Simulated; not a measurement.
# Calculated with an electronic-structure code: CeCdNi₄, single run

Run with:

```bash
dft run input.yaml --threads 1 --pin off --max-ram 2560MiB --backend cpu --events-out ev --progress --plain --runs-dir out
```

Input:

```yaml
crystal:
  lattice:
    - [0.0, 3.562969, 3.562969]
    - [3.562969, 0.0, 3.562969]
    - [3.562969, 3.562969, 0.0]
  atoms:
    - { symbol: Ni, position: [0.62567, 0.62567, 0.62567] }
    - { symbol: Ni, position: [0.12299, 0.62567, 0.62567] }
    - { symbol: Ni, position: [0.62567, 0.62567, 0.12299] }
    - { symbol: Ni, position: [0.62567, 0.12299, 0.62567] }
    - { symbol: Ce, position: [0.25, 0.25, 0.25] }
    - { symbol: Cd, position: [0.0, 0.0, 0.0] }
  symmetry: { tolerance: 0.0003 }
kpoints:
  mp_grid: { grid: [5, 5, 5], shift: [0, 0, 0] }
magnetization:
  spin_polarized: false
scf:
  occupations: { method: fermi_dirac }
  max_iter: 5
hamiltonian:
  pseudopotentials: { kind: paw }
  xc: pbe
basis:
  ecutwfc: 420
output:
  forces: true
  stress: true
  eigenvalues: true
```

Origin of the cell: a database entry, scaled a little.

The smearing width isn't typed, so it takes its default of 0.1 eV.

Output (shortened):

```
Pseudopotentials: kind: paw
Pseudopotential: Ni, paw, valence charge 18, recommended cutoff 420 eV (normal), Ni.paw
Pseudopotential: Ce, paw, valence charge 12, recommended cutoff 420 eV (normal), Ce.paw
Pseudopotential: Cd, paw, valence charge 20, recommended cutoff 420 eV (normal), Cd.paw
Functional definition: PBE
  exchange = pbe_x(kappa = kappa, mu = beta*pi^2/3)
  correlation = pbe_c(beta = beta)
Crystal: 6 atoms, lattice volume = 90.462 Å³
Basis set: ecut = 420 eV, 1807 PW (Γ), exchange–correlation on 72×72×72 points (8 copies of the dense FFT grid, shifted against one another)
Bands: 63, of which v1, the nominal top of the filled ones, is band 52 counted from 1 (51 counted from 0)
Symmetry: 24 space group operations
Space group: F-43m (ITA 216), of the structure as read, at distance tolerance 1.3e-3 Å
[… 7 lines left out …]
Initial density: superposition of atomic densities (neutral atoms: chi_scale 0, normalization atom), corrected by the library's trained network
Functional: x = pbe(κ = 0.804, μ = 0.219515), c = pbe(β = 0.066725)
SCF iter   1: F=—  HF=-38191.089226 eV  Δρ=9.29e-3  dr2=8.81e-2
SCF iter   2: F=—  HF=-38191.084129 eV  Δρ=5.03e-3  dr2=2.61e-2
SCF iter   3: F=—  HF=-38191.083047 eV  Δρ=5.17e-4  dr2=3.07e-4
SCF iter   4: F=—  HF=-38191.083045 eV  Δρ=1.35e-4  dr2=1.16e-5
SCF iter   5: F=—  HF=-38191.083046 eV  Δρ=1.17e-4  dr2=1.08e-5
Error: did not converge after 5 iterations: dr2 = 1.08e-5 (threshold 1.00e-7), under the density mixer `msr1`, which `scf.mixing.algorithm: auto` chose by the deck's other keys (type `scf.mixing.algorithm: msr1` to keep it); […]
```

**Question.** What is wrong with this input?

**Answer.** It holds too few SCF iterations: `scf.max_iter` typed as 5. No converged result was reached.

Time: 3 s on 1 thread of Intel(R) Xeon(R) Platinum 8488C (Sapphire Rapids) (shared host), peak memory 0.4 GiB, from the program's own first density.
